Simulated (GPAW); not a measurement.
# ScGa3 (Pm-3m) in GPAW: settings compared

The runs below take ScGa3 through relaxation of cell and atoms, single point, with revPBE+D4, PBE.

Program: GPAW 26.7.0. These are calculated values, not measurements. Logs are shortened: lines on timing, memory, paths and dates and some standing lists are left out, and cuts for length are marked. The log counts tension as positive stress, the text compression.

## 1. The crystal as given

Symmetry: Pm-3m, No. 221, cubic system. Conventional cell: a = 4.095 Å, b = 4.095 Å, c = 4.095 Å, α = 90.00°, β = 90.00°, γ = 90.00°. Ga (site symmetry 4/mmm) has 8 Ga at 2.90 Å and 4 Sc at 2.90 Å as nearest neighbours. Sc (site symmetry m-3m) has 12 Ga at 2.90 Å as nearest neighbours.

## 2. Relaxation of cell and atoms, revPBE+D4

run.py reads:

```python
from ase.calculators.mixing import SumCalculator
from ase.filters import FrechetCellFilter
from ase.io import read, write
from ase.optimize import FIRE
from dftd4.ase import DFTD4
from gpaw import GPAW, PW

atoms = read('ScGa3.xyz')

calc = GPAW(mode=PW(600),
            xc='revPBE',
            kpts={'size': (7, 7, 7), 'gamma': True},
            occupations={'name': 'fermi-dirac', 'width': 0.05},
            nbands=22,
            convergence={'density': 1e-05, 'forces': 0.0001},
            maxiter=150,
            txt='gpaw.txt')
atoms.calc = SumCalculator([calc, DFTD4(method='revpbe')])
opt = FIRE(FrechetCellFilter(atoms), trajectory='relax.traj', logfile='-')
done = opt.run(fmax=0.05, steps=40)
calc.write('gs.gpw')
write('result.traj', atoms)
print('Converged:', done)
print('Cell:', atoms.cell.cellpar().round(4))
print('Volume:', round(atoms.get_volume(), 4))
print(atoms.get_scaled_positions().round(5))
```

ScGa3.xyz reads:

```xyz
4
Lattice="4.0950000000 0.0000000000 0.0000000000 0.0000000000 4.0950000000 0.0000000000 0.0000000000 0.0000000000 4.0950000000" Properties=species:S:1:pos:R:3 pbc="T T T"
Ga     2.0475000000      2.0475000000      0.0000000000
Ga     2.0475000000      0.0000000000      2.0475000000
Ga     0.0000000000      2.0475000000      2.0475000000
Sc     0.0000000000      0.0000000000      0.0000000000
```

Potentials or basis: the program's PAW data sets (release 1.2.1) made for this functional, pw.

Started as:

```bash
OMP_NUM_THREADS=1 python run.py
```

gpaw.txt:

```text
__  _  _
 | _ |_)|_||  |
 |__||  | ||/\| - 26.7.0

Input parameters:
  mode=PW(ecut=600.0),
  convergence={'density': 1e-05, 'forces': 0.0001},
  kpts=MonkhorstPack(size=(7, 7, 7), gamma=True),
  maxiter=150,
  nbands=22,
  occupations=Occupations(name='fermi-dirac', width=0.05),
  xc=XC(name='revPBE')

Diagonalizing LCAO Hamiltonian
Converting LCAO to pw mode
    .---------.
   /|         |
  / |         |
 *  |         |
 |Ga|         |
 |  .---------.
 | /  Ga     /
 |/    Ga   /
 Sc--------*

Atoms  # Å, Bohr magnetons
|   | symbol |        x |        y |        z |    initial magnetic moments |
|---|--------|----------|----------|----------|-----------------------------|
| 0 |     Ga | 2.047500 | 2.047500 | 0.000000 | ( 0.0000,  0.0000,  0.0000) |
| 1 |     Ga | 2.047500 | 0.000000 | 2.047500 | ( 0.0000,  0.0000,  0.0000) |
| 2 |     Ga | 0.000000 | 2.047500 | 2.047500 | ( 0.0000,  0.0000,  0.0000) |
| 3 |     Sc | 0.000000 | 0.000000 | 0.000000 | ( 0.0000,  0.0000,  0.0000) |

Unit cell  # Å
| periodic |        x |        y |        z |  lengths |    angles |
|----------|----------|----------|----------|----------|-----------|
|      yes | 4.095000 | 0.000000 | 0.000000 | 4.095000 | 90.000000 |
|      yes | 0.000000 | 4.095000 | 0.000000 | 4.095000 | 90.000000 |
|      yes | 0.000000 | 0.000000 | 4.095000 | 4.095000 | 90.000000 |

Number of symmetries: 48
Symmetry operations  # r_c * U_cc + t_c -> r_c
|    | kind |            matrix            |
|----|------|------------------------------|
|  0 |  E   |  1, 0, 0,  0, 1, 0,  0, 0, 1 |
|  1 |  σ   |  1, 0, 0,  0, 1, 0,  0, 0,-1 |
|  2 |  σ   |  1, 0, 0,  0, 0, 1,  0, 1, 0 |
|  3 |  C4  |  1, 0, 0,  0, 0, 1,  0,-1, 0 |
|  4 |  C4  |  1, 0, 0,  0, 0,-1,  0, 1, 0 |
|  5 |  σ   |  1, 0, 0,  0, 0,-1,  0,-1, 0 |
|  6 |  σ   |  1, 0, 0,  0,-1, 0,  0, 0, 1 |
|  7 |  C2  |  1, 0, 0,  0,-1, 0,  0, 0,-1 |
|  8 |  σ   |  0, 1, 0,  1, 0, 0,  0, 0, 1 |
[... 233 lines left out ...]
Stress tensor  # eV/Ang^3
|         x |         y |         z |
|-----------|-----------|-----------|
| -0.020297 |  0.000000 |  0.000000 |
|  0.000000 | -0.020297 |  0.000000 |
|  0.000000 |  0.000000 | -0.020297 |

Forces  # eV/Ang
|        x |        y |        z |
|----------|----------|----------|
|  0.00000 |  0.00000 | -0.00000 |  # Ga   0
|  0.00000 | -0.00000 |  0.00000 |  # Ga   1
| -0.00000 |  0.00000 |  0.00000 |  # Ga   2
| -0.00000 |  0.00000 | -0.00000 |  # Sc   3

Interpolating wave functions to new cell
[... 6 lines left out ...]
Atoms  # Å, Bohr magnetons
|   | symbol |         x |         y |         z |    initial magnetic moments |
|---|--------|-----------|-----------|-----------|-----------------------------|
| 0 |     Ga |  2.045546 |  2.045546 | -0.000000 | ( 0.0000,  0.0000,  0.0000) |
| 1 |     Ga |  2.045546 |  0.000000 |  2.045546 | ( 0.0000,  0.0000,  0.0000) |
| 2 |     Ga |  0.000000 |  2.045546 |  2.045546 | ( 0.0000,  0.0000,  0.0000) |
[... 541 lines left out ...]
Forces  # eV/Ang
|       x |        y |       z |
|---------|----------|---------|
| 0.00000 |  0.00000 | 0.00000 |  # Ga   0
| 0.00000 | -0.00000 | 0.00000 |  # Ga   1
| 0.00000 | -0.00000 | 0.00000 |  # Ga   2
| 0.00000 |  0.00000 | 0.00000 |  # Sc   3

Interpolating wave functions to new cell

         Ga
            Ga
              Ga
       Sc

Atoms  # Å, Bohr magnetons
|   | symbol |         x |         y |        z |    initial magnetic moments |
|---|--------|-----------|-----------|----------|-----------------------------|
| 0 |     Ga |  2.036332 |  2.036332 | 0.000000 | ( 0.0000,  0.0000,  0.0000) |
| 1 |     Ga |  2.036332 | -0.000000 | 2.036332 | ( 0.0000,  0.0000,  0.0000) |
| 2 |     Ga | -0.000000 |  2.036332 | 2.036332 | ( 0.0000,  0.0000,  0.0000) |
| 3 |     Sc | -0.000000 | -0.000000 | 0.000000 | ( 0.0000,  0.0000,  0.0000) |

Unit cell  # Å
| periodic |         x |         y |         z |  lengths |    angles |
|----------|-----------|-----------|-----------|----------|-----------|
|      yes |  4.072664 |  0.000000 | -0.000000 | 4.072664 | 90.000000 |
|      yes |  0.000000 |  4.072664 |  0.000000 | 4.072664 | 90.000000 |
|      yes | -0.000000 | -0.000000 |  4.072664 | 4.072664 | 90.000000 |
[... 245 lines left out ...]
Stress tensor  # eV/Ang^3
|         x |         y |         z |
|-----------|-----------|-----------|
| -0.028617 |  0.000000 |  0.000000 |
|  0.000000 | -0.028617 |  0.000000 |
|  0.000000 |  0.000000 | -0.028617 |

Forces  # eV/Ang
|       x |        y |        z |
|---------|----------|----------|
| 0.00000 |  0.00000 |  0.00000 |  # Ga   0
| 0.00000 |  0.00000 |  0.00000 |  # Ga   1
| 0.00000 | -0.00000 | -0.00000 |  # Ga   2
| 0.00000 | -0.00000 |  0.00000 |  # Sc   3

Interpolating wave functions to new cell

         Ga
            Ga
              Ga
       Sc

Atoms  # Å, Bohr magnetons
|   | symbol |         x |         y |        z |    initial magnetic moments |
|---|--------|-----------|-----------|----------|-----------------------------|
| 0 |     Ga |  2.029614 |  2.029614 | 0.000000 | ( 0.0000,  0.0000,  0.0000) |
| 1 |     Ga |  2.029614 | -0.000000 | 2.029614 | ( 0.0000,  0.0000,  0.0000) |
| 2 |     Ga | -0.000000 |  2.029614 | 2.029614 | ( 0.0000,  0.0000,  0.0000) |
| 3 |     Sc | -0.000000 | -0.000000 | 0.000000 | ( 0.0000,  0.0000,  0.0000) |

Unit cell  # Å
| periodic |         x |         y |         z |  lengths |    angles |
|----------|-----------|-----------|-----------|----------|-----------|
|      yes |  4.059228 |  0.000000 | -0.000000 | 4.059228 | 90.000000 |
|      yes |  0.000000 |  4.059228 |  0.000000 | 4.059228 | 90.000000 |
|      yes | -0.000000 | -0.000000 |  4.059228 | 4.059228 | 90.000000 |
[... 246 lines left out ...]
Stress tensor  # eV/Ang^3
|         x |         y |         z |
|-----------|-----------|-----------|
| -0.034045 | -0.000000 |  0.000000 |
| -0.000000 | -0.034045 | -0.000000 |
|  0.000000 | -0.000000 | -0.034045 |

Forces  # eV/Ang
|        x |        y |        z |
|----------|----------|----------|
|  0.00000 |  0.00000 | -0.00000 |  # Ga   0
|  0.00000 |  0.00000 |  0.00000 |  # Ga   1
| -0.00000 |  0.00000 |  0.00000 |  # Ga   2
| -0.00000 | -0.00000 |  0.00000 |  # Sc   3

Interpolating wave functions to new cell
[... 266 lines left out ...]
Stress tensor  # eV/Ang^3
|         x |         y |         z |
|-----------|-----------|-----------|
| -0.040597 |  0.000000 |  0.000000 |
|  0.000000 | -0.040597 | -0.000000 |
|  0.000000 | -0.000000 | -0.040597 |

Forces  # eV/Ang
|       x |        y |       z |
|---------|----------|---------|
| 0.00000 |  0.00000 | 0.00000 |  # Ga   0
| 0.00000 | -0.00000 | 0.00000 |  # Ga   1
| 0.00000 |  0.00000 | 0.00000 |  # Ga   2
| 0.00000 | -0.00000 | 0.00000 |  # Sc   3

Interpolating wave functions to new cell
[... 266 lines left out ...]
Stress tensor  # eV/Ang^3
|         x |         y |         z |
|-----------|-----------|-----------|
| -0.047971 |  0.000000 |  0.000000 |
|  0.000000 | -0.047971 | -0.000000 |
|  0.000000 | -0.000000 | -0.047971 |

Forces  # eV/Ang
|        x |        y |       z |
|----------|----------|---------|
|  0.00000 |  0.00000 | 0.00000 |  # Ga   0
|  0.00000 |  0.00000 | 0.00000 |  # Ga   1
| -0.00000 | -0.00000 | 0.00000 |  # Ga   2
| -0.00000 |  0.00000 | 0.00000 |  # Sc   3

# Writing to gs.gpw (mode='')
```

stdout:

```text
Step          Energy          fmax
FIRE:    0      -17.095633        0.381907
FIRE:    1      -17.100014        0.361097
FIRE:    2      -17.107873        0.319832
FIRE:    3      -17.117547        0.259016
FIRE:    4      -17.126804        0.180298
FIRE:    5      -17.133429        0.086662
FIRE:    6      -17.135512        0.017100
Converged: True
Cell: [ 4.028  4.028  4.028 90.    90.    90.   ]
Volume: 65.3525
[[0.5 0.5 0. ]
 [0.5 0.  0.5]
 [0.  0.5 0.5]
 [0.  0.  0. ]]
```

Wall time 2.1 min (1 thread of Arm Neoverse V1, shared host); peak memory 0.25 GiB.

What came out:

```
Free energy                            : -17.1454 eV
Relaxed volume                         : 16.34 Å³/atom
Relaxed cell                           : a = 4.028 Å, b = 4.028 Å, c = 4.028 Å, α = 90.00°, β = 90.00°, γ = 90.00°
Space group after relaxing (to 0.05 Å) : Pm-3m (No. 221)
Energy gained by relaxing              : 10.0 meV/atom
Ionic steps                            : 7
Pressure after relaxing                : 0.2 GPa
Band gap on the k mesh                 : none (metal or under the smearing width)
Dispersion energy per atom             : -0.773 eV
```

Step by step:
```tsv
step	energy change (eV)	largest force (eV/Å)	pressure (GPa)	volume (Å³)
1	0.0000	0.0000	-3.56	68.67
2	-0.0044	0.0000	-3.38	68.47
3	-0.0122	0.0000	-3.01	68.09
4	-0.0219	0.0000	-2.46	67.55
5	-0.0312	0.0000	-1.73	66.89
6	-0.0378	0.0000	-0.84	66.14
7	-0.0399	0.0000	0.17	65.35
```

Final structure:
```yaml
crystal:
  lattice:
    - [4.02798, 0.00000, 0.00000]
    - [0.00000, 4.02798, 0.00000]
    - [0.00000, 0.00000, 4.02798]
  atoms:
    - { symbol: Ga, position: [0.50000, 0.50000, 0.00000] }
    - { symbol: Ga, position: [0.50000, 0.00000, 0.50000] }
    - { symbol: Ga, position: [0.00000, 0.50000, 0.50000] }
    - { symbol: Sc, position: [0.00000, 0.00000, 0.00000] }
```

Caveat: the real-space grid changes only in steps as the cell moves; pairwise dispersion overbinds metals, which lowers pressure and volume.

## 3. Single point, PBE

run.py reads:

```python
from ase import Atoms
from ase.dft.bandgap import bandgap
from ase.io import write
from ase.units import GPa
from gpaw import GPAW, PW

atoms = Atoms(['Ga', 'Ga', 'Ga', 'Sc'],
              cell=[[4.095, 0.0, 0.0],
                    [0.0, 4.095, 0.0],
                    [0.0, 0.0, 4.095]],
              scaled_positions=[[0.5, 0.5, 0.0],
                                [0.5, 0.0, 0.5],
                                [0.0, 0.5, 0.5],
                                [0.0, 0.0, 0.0]],
              pbc=True)

calc = GPAW(mode=PW(600),
            xc='PBE',
            kpts={'size': (7, 7, 7), 'gamma': True},
            occupations={'name': 'methfessel-paxton', 'order': 0, 'width': 0.027000000000000003},
            nbands=22,
            convergence={'density': 1e-05, 'energy': 1e-05},
            maxiter=150,
            txt='gpaw.txt')
atoms.calc = calc
energy = atoms.get_potential_energy()
forces = atoms.get_forces()
stress = atoms.get_stress()
calc.write('gs.gpw')
write('result.traj', atoms)
print(f'Energy: {energy:.6f} eV')
print('Forces (eV/A):')
print(forces.round(4))
print('Stress (GPa):', (stress / GPa).round(3))
print('Fermi level:', round(calc.get_fermi_level(), 4), 'eV')
print(f'Gap: {bandgap(calc)[0]:.4f} eV, direct: {bandgap(calc, direct=True)[0]:.4f} eV')
```

Potentials or basis: GPAW PAW data sets (gpaw-data 1.2.1), pw.

Started as:

```bash
OMP_NUM_THREADS=1 python run.py
```

gpaw.txt:

```text
__  _  _
 | _ |_)|_||  |
 |__||  | ||/\| - 26.7.0

Input parameters:
  mode=PW(ecut=600.0),
  convergence={'density': 1e-05, 'energy': 1e-05},
  kpts=MonkhorstPack(size=(7, 7, 7), gamma=True),
  maxiter=150,
  nbands=22,
  occupations=Occupations(name='methfessel-paxton', order=0, width=0.027000000000000003),
  xc=XC(name='PBE')

Diagonalizing LCAO Hamiltonian
Converting LCAO to pw mode
    .---------.
   /|         |
  / |         |
 *  |         |
 |Ga|         |
 |  .---------.
 | /  Ga     /
 |/    Ga   /
 Sc--------*

Atoms  # Å, Bohr magnetons
|   | symbol |        x |        y |        z |    initial magnetic moments |
|---|--------|----------|----------|----------|-----------------------------|
| 0 |     Ga | 2.047500 | 2.047500 | 0.000000 | ( 0.0000,  0.0000,  0.0000) |
| 1 |     Ga | 2.047500 | 0.000000 | 2.047500 | ( 0.0000,  0.0000,  0.0000) |
| 2 |     Ga | 0.000000 | 2.047500 | 2.047500 | ( 0.0000,  0.0000,  0.0000) |
| 3 |     Sc | 0.000000 | 0.000000 | 0.000000 | ( 0.0000,  0.0000,  0.0000) |

Unit cell  # Å
| periodic |        x |        y |        z |  lengths |    angles |
|----------|----------|----------|----------|----------|-----------|
|      yes | 4.095000 | 0.000000 | 0.000000 | 4.095000 | 90.000000 |
|      yes | 0.000000 | 4.095000 | 0.000000 | 4.095000 | 90.000000 |
|      yes | 0.000000 | 0.000000 | 4.095000 | 4.095000 | 90.000000 |

Number of symmetries: 48
Symmetry operations  # r_c * U_cc + t_c -> r_c
|    | kind |            matrix            |
|----|------|------------------------------|
|  0 |  E   |  1, 0, 0,  0, 1, 0,  0, 0, 1 |
|  1 |  σ   |  1, 0, 0,  0, 1, 0,  0, 0,-1 |
|  2 |  σ   |  1, 0, 0,  0, 0, 1,  0, 1, 0 |
[... 180 lines left out ...]
|---------|-|-------------|-------|-------|
|iter:   1| |  -15.528920 | +0.19 |       |
|iter:   2| |  -15.503437 | -1.49 | -1.14 |
|iter:   3| |  -15.383376 | -1.64 | -1.18 |
|iter:   4| |  -15.387296 | -2.26 | -1.68 |
|iter:   5| |  -15.369354 | -2.81 | -1.84 |
|iter:   6| |  -15.369282 | -3.97 | -2.33 |
|iter:   7| |  -15.369083 | -4.59 | -2.71 |
|iter:   8| |  -15.369083c| -5.85 | -3.63 |
|iter:   9| |  -15.369087c| -6.67 | -4.00 |
|iter:  10| |  -15.369087c| -7.72c| -4.93 |
|iter:  11| |  -15.369087c| -8.20c| -5.46c|

Converged in 11 steps
Energy contributions relative to reference atoms: (reference = -179442.897707)

Energy contributions:
  Kinetic:          34.115811
  Coulomb:         -25.941038
  Zero:              0.194060
  External:          0.000000
  Xc:              -23.736095
  Entropy:          -0.003651
  Spinorbit:         0.000000
  ----------------------------
  Free energy:     -15.370912
  Extrapolated:    -15.369087

dipole moment: (-21.420425, -21.420425, -21.420425)  # |e|*Ang

Fermi level: 7.677
Eigenvalues  # (at kpt = [0.000, 0.000, 0.000])
| band index |      eig [eV] | occ [0-2] |
|------------|---------------|-----------|
|          0 |       -41.631 |     2.000 |
|        ... |               |           |
|          2 |       -20.313 |     2.000 |
|          3 |       -20.313 |     2.000 |
|          4 |        -3.236 |     2.000 |
|          5 |         4.505 |     2.000 |
|          6 |         4.505 |     2.000 |
|          7 |         5.743 |     2.000 |
[... 8 lines left out ...]
|         16 |        12.700 |     0.000 |
|         17 |        12.700 |     0.000 |
|        ... |               |           |
|         21 |        15.947 |     0.000 |

No gap
No difference between direct/indirect transitions

Forces  # eV/Ang
|        x |        y |        z |
|----------|----------|----------|
|  0.00000 |  0.00000 |  0.00000 |  # Ga   0
|  0.00000 |  0.00000 |  0.00000 |  # Ga   1
|  0.00000 |  0.00000 |  0.00000 |  # Ga   2
| -0.00000 | -0.00000 | -0.00000 |  # Sc   3

Stress tensor  # eV/Ang^3
|         x |         y |         z |
|-----------|-----------|-----------|
| -0.007348 |  0.000000 |  0.000000 |
|  0.000000 | -0.007348 |  0.000000 |
|  0.000000 |  0.000000 | -0.007348 |

# Writing to gs.gpw (mode='')
```

Run time: 20 s. Hardware: 1 thread of Arm Neoverse V1, shared host; peak memory 0.16 GiB.

Results:

```
Free energy            : -15.3709 eV
Pressure               : 1.2 GPa
Band gap on the k mesh : none (metal or under the smearing width)
```

(Continued in part 2 of 2.)
